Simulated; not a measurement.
Runs of the program on NaFeAs. It takes space group P4/nmm (No. 129, tetragonal). Conventional cell: a = 3.877 Å, b = 3.877 Å, c = 7.322 Å, α = 90.00°, β = 90.00°, γ = 90.00°. As (site symmetry 4mm) is surrounded by 4 Fe at 2.49 Å. Around Fe (site symmetry -4m2) lie 4 As at 2.49 Å and 4 Fe at 2.74 Å. Na (site symmetry 4mm) has 5 As at 2.94 to 3.14 Å and 4 Fe at 3.26 Å as nearest neighbours. The cell is a database's computed one.

| task | level | cell | smearing | gap on the mesh (eV) | pressure (GPa) | moment (μB) | relaxed volume (Å³/atom) | largest force (eV/Å) |
| --- | --- | --- | --- | --- | --- | --- | --- | --- |
| relaxation of cell and atoms | PBE+D4 | relaxed | fermi-dirac 0.05 eV | - | 0.0 | (a) | 17.16 | - |
| single point | PBE | as given | gaussian 0.013 eV | none | -2.1 | 4.54 | - | 0.46 |
| single point | PBE | as given | gaussian 0.014 eV | none | -2.1 | 4.54 | - | 0.46 |
| relaxation of cell and atoms | PBE+D3(BJ) | relaxed | fermi-dirac 0.05 eV | none | 0.0 | 2.54 | 16.71 | - |

Alike in all rows: potentials or basis built-in PAW; spin collinear, ferromagnetic start; k mesh 7 × 7 × 4; cutoff (eV) 420.

Problem. Fill in the values left out.

Solution. (a) 2.57.

Caveats: only a ferromagnetic start was run, and an antiferromagnetic order may lie lower in energy; the plane-wave basis is chosen anew once the cell has moved, so the energies of steps on either side of that aren't comparable (some runs); pairwise dispersion overbinds metals, which lowers pressure and volume (some runs).

A k mesh can miss the band edges, and the runs leave out spin-orbit coupling on As.

A gap of «none» marks a metal or a gap under the smearing width.

Wall time of the runs with 6 atoms in the input: PBE single point (2 runs), 20 to 21 s each; PBE+D4 cell relaxation, 1.8 min; PBE+D3(BJ) cell relaxation, 2 min. They ran on 2 threads of Arm Neoverse V1. Launch command: `dft run input.yaml --threads 2 --pin off --max-ram 5632MiB --backend cpu --events-out ev --progress --plain --runs-dir out`. The times give a sense of scale, and aren't a controlled comparison. The hosts were shared, and the program was a development build.
